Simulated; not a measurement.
# BaHI: the cell at several levels of theory

An exercise on one series of results from a longer session: the logs are not shown, and one member is left open.

Program: an electronic-structure code. PAW datasets, plane waves, zero pressure. (Simulation; spin polarisation is off.)

### The structure to begin with

The symmetry is P4/nmm (No. 129, tetragonal); a = 4.828 Å, c = 7.867 Å in the conventional setting, 30.56 Å³ an atom. Near Ba stand 4 H at 2.84 Å and 5 I at 3.56–3.85 Å; near H stand 4 Ba at 2.84 Å and 4 I at 3.49 Å; near I stand 4 H at 3.49 Å and 5 Ba at 3.56–3.85 Å.

Coordinates:

```
CELL_PARAMETERS angstrom
4.82800 0.00000 0.00000
0.00000 4.82800 0.00000
0.00000 0.00000 7.86700
ATOMIC_POSITIONS crystal
Ba 0.00000 0.50000 0.19000
Ba 0.50000 0.00000 0.81000
H 0.00000 0.00000 0.00000
H 0.50000 0.50000 0.00000
I 0.00000 0.50000 0.68000
I 0.50000 0.00000 0.32000
```

Set-up of the first run:

input.yaml reads:

```yaml
crystal:
  lattice:
    - [4.828, 0.0, 0.0]
    - [0.0, 4.828, 0.0]
    - [0.0, 0.0, 7.867]
  atoms:
    - { symbol: Ba, position: [0.0, 0.5, 0.19] }
    - { symbol: Ba, position: [0.5, 0.0, 0.81] }
    - { symbol: H, position: [0.0, 0.0, 0.0] }
    - { symbol: H, position: [0.5, 0.5, 0.0] }
    - { symbol: I, position: [0.0, 0.5, 0.68] }
    - { symbol: I, position: [0.5, 0.0, 0.32] }
kpoints:
  mp_grid: { grid: [6, 6, 4] }
hamiltonian:
  xc: pbe
scf:
  occupations: { method: fermi_dirac, width: 0.02 }
relax:
  f_tol: 0.005
  cell: {}
output:
  write_density: true
  write_potential: true
  elf: true
  volumetric_format: npy
```

Command:

```console
$ dft run input.yaml --threads 2 --pin off --max-ram 20275MiB --backend cpu --events-out ev --progress --plain --runs-dir out
```

Among the steps run: Relaxation with PBE; r2SCAN: cell and atoms; Relaxation with PBEsol; LDA: cell and atoms.

One of the session's tables, all rows but one given; the rest of the session is left out.

| level | a (Å) | c (Å) | volume (Å³/atom) |
| --- | --- | --- | --- |
| PBE | 4.737 | 7.899 | 29.539 |
| r2SCAN | 4.740 | 7.824 | 29.294 |
| PBEsol | ? | ? | ? |
| LDA | 4.621 | 7.398 | 26.333 |

**Question.** Estimate the row for PBEsol.

The run gave: a (Å): 4.668; c (Å): 7.544; volume (Å³/atom): 27.401. In the column «a (Å)» it lies between LDA (4.621) and PBE (4.737).

What this shows: From the start to the first minimum the volume moved by -3.4 %. LDA gives the smallest cell and PBE the largest; they differ by 12.2 % in volume, a mean of 3.9 % in length.

Wall-clock times with 6 atoms in the input: PBEsol relaxation, 22 s; LDA relaxation, 23 s; PBE relaxation, 28 s; r2SCAN relaxation, 41 s. They ran on 2 threads of AMD EPYC 7R13 (Zen 3). The times give a sense of scale, and aren't a controlled comparison. The hosts were shared, and the program was a development build.
